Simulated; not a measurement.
Molecular dynamics on a 2×2×1 supercell (16 atoms) of Ag3Sb (Pmm2), relaxed with r2SCAN. Forces come from PBE: a Nosé-Hoover thermostat at fixed volume, 1700 K, steps of 1 fs. Computed, non-magnetic; the trajectory is short and the cell small, so nothing here is a converged average.

```yaml
crystal:
  lattice:
    - [6.6028091407, 0.0, 0.0]
    - [0.0, 9.2876002679, 0.0]
    - [0.0, 0.0, 5.1653165595]
  atoms:
    - { symbol: Ag, position: [0.25, 0.0, 0.4937044974] }
    - { symbol: Ag, position: [0.0, 0.25, 0.3559936319] }
    - { symbol: Ag, position: [0.25, 0.25, 0.8269585481] }
    - { symbol: Sb, position: [0.0, 0.0, 0.0033433225] }
    - { symbol: Ag, position: [0.25, 0.5, 0.4937044974] }
    - { symbol: Ag, position: [0.0, 0.75, 0.3559936319] }
    - { symbol: Ag, position: [0.25, 0.75, 0.8269585481] }
    - { symbol: Sb, position: [0.0, 0.5, 0.0033433225] }
    - { symbol: Ag, position: [0.75, 0.0, 0.4937044974] }
    - { symbol: Ag, position: [0.5, 0.25, 0.3559936319] }
    - { symbol: Ag, position: [0.75, 0.25, 0.8269585481] }
    - { symbol: Sb, position: [0.5, 0.0, 0.0033433225] }
    - { symbol: Ag, position: [0.75, 0.5, 0.4937044974] }
    - { symbol: Ag, position: [0.5, 0.75, 0.3559936319] }
    - { symbol: Ag, position: [0.75, 0.75, 0.8269585481] }
    - { symbol: Sb, position: [0.5, 0.5, 0.0033433225] }
kpoints:
  mp_grid: { grid: [2, 2, 4] }
hamiltonian:
  xc: pbe
scf:
  occupations: { method: fermi_dirac, width: 0.146 }
md:
  ensemble: nvt_nose_hoover
  temperature: 1700
  timestep: 1.0
  n_steps: 40
  initial_velocities: maxwell_boltzmann
  seed: 2365
```

Run as `dft run input.yaml --threads 4 --pin off --max-ram 3686MiB --backend cpu --events-out ev --progress --plain --runs-dir out`. It took 5.4 min on 4 threads of Arm Neoverse V2, with other jobs on the host, load about 0.4 per core; peak host memory 1.7 GiB.

| step | t (fs) | T (K) | free energy F from step 0 (meV/atom) | kinetic energy (meV/atom) | largest force (eV/Å) |
| --- | --- | --- | --- | --- | --- |
| 0 | 0 | 1700 | 0.0 | 206.0 | 0.15 |
| 1 | 1 | 1701 | -0.1 | 206.1 | 0.15 |
| 2 | 2 | 1700 | 0.0 | 206.0 | 0.18 |
| 3 | 3 | 1698 | 0.2 | 205.8 | 0.21 |
| 4 | 4 | 1695 | 0.6 | 205.4 | 0.24 |
| 5 | 5 | 1691 | 1.1 | 204.9 | 0.28 |
| 6 | 6 | 1685 | 1.8 | 204.2 | 0.33 |
| 7 | 7 | 1678 | 2.6 | 203.4 | 0.39 |
| 8 | 8 | 1670 | 3.6 | 202.4 | 0.45 |
| 9 | 9 | 1661 | 4.7 | 201.3 | 0.52 |
| 10 | 10 | 1650 | 6.0 | 200.0 | 0.58 |
| 11 | 11 | 1638 | 7.5 | 198.5 | 0.65 |
| 12 | 12 | 1625 | 9.1 | 197.0 | 0.72 |
| 13 | 13 | 1611 | 10.8 | 195.2 | 0.79 |
| 14 | 14 | 1595 | 12.7 | 193.3 | 0.86 |
| 15 | 15 | 1579 | 14.8 | 191.3 | 0.93 |
| 16 | 16 | 1561 | 17.0 | 189.1 | 1.01 |
| 17 | 17 | 1541 | 19.3 | 186.8 | 1.09 |
| 18 | 18 | 1521 | 21.8 | 184.3 | 1.17 |
| 19 | 19 | 1499 | 24.5 | 181.7 | 1.25 |
| 20 | 20 | 1476 | 27.2 | 178.9 | 1.33 |
| 21 | 21 | 1453 | 30.2 | 176.0 | 1.41 |
| 22 | 22 | 1428 | 33.2 | 173.0 | 1.50 |
| 23 | 23 | 1402 | 36.4 | 169.9 | 1.59 |
| 24 | 24 | 1375 | 39.7 | 166.6 | 1.68 |
| 25 | 25 | 1348 | 43.1 | 163.3 | 1.77 |
| 26 | 26 | 1319 | 46.6 | 159.8 | 1.86 |
| 27 | 27 | 1290 | 50.2 | 156.3 | 1.95 |
| 28 | 28 | 1260 | 53.9 | 152.7 | 2.05 |
| 29 | 29 | 1229 | 57.7 | 149.0 | 2.14 |
| 30 | 30 | 1198 | 61.5 | 145.2 | 2.24 |
| 31 | 31 | 1167 | 65.4 | 141.4 | 2.33 |
| 32 | 32 | 1135 | 69.3 | 137.6 | 2.43 |
| 33 | 33 | 1104 | 73.3 | 133.7 | 2.52 |
| 34 | 34 | 1072 | 77.3 | 129.9 | 2.62 |
| 35 | 35 | 1040 | 81.2 | 126.0 | 2.71 |
| 36 | 36 | 1008 | 85.2 | 122.2 | 2.80 |
| 37 | 37 | 977 | 89.1 | 118.4 | 2.89 |
| 38 | 38 | 946 | 93.0 | 114.6 | 2.98 |
| 39 | 39 | 916 | 96.8 | 111.0 | 3.06 |
| 40 | 40 | 886 | 100.6 | 107.4 | 3.14 |

The temperature goes from 1700 K to 886 K in 40 fs. The thermostat hasn't had time to restore it. The atoms start on their lattice sites with kinetic energy alone, so much of it first passes into potential energy. By the last step the atoms have moved 0.22 Å in the root mean square, the drift of the whole cell taken out, 0.35 Å at most.

Positions (Å) and forces (eV/Å) at step 40:
```
Ag   1.980   0.068   2.446    -0.961  -0.110   0.747
Ag  -0.008   2.314   1.892     0.228  -0.732  -0.258
Ag   1.584   2.438   4.387     0.043  -2.229   0.237
Sb   0.007  -0.038  -0.039    -0.067   0.791   0.367
Ag   1.608   4.562   2.827    -0.294   1.057  -2.945
Ag  -0.058   6.963   1.844     0.071  -0.049  -0.028
Ag   1.493   7.139   4.439     0.473  -0.554  -0.396
Sb   0.188   4.647  -0.115    -1.773   0.658   1.545
Ag   4.794  -0.069   2.822     0.464   0.945  -1.162
Ag   3.228   2.466   1.815     0.155  -0.275  -0.172
Ag   4.964   2.346   4.333    -0.018  -0.094   0.166
Sb   3.302  -0.053   0.075    -0.066   0.542  -0.294
Ag   5.034   4.419   2.434    -0.126   1.113   0.071
Ag   3.420   6.942   1.718    -0.077  -0.662   0.064
Ag   4.911   6.991   4.159     0.044  -1.187   0.588
Sb   3.162   4.606  -0.273     1.905   0.784   1.468
```
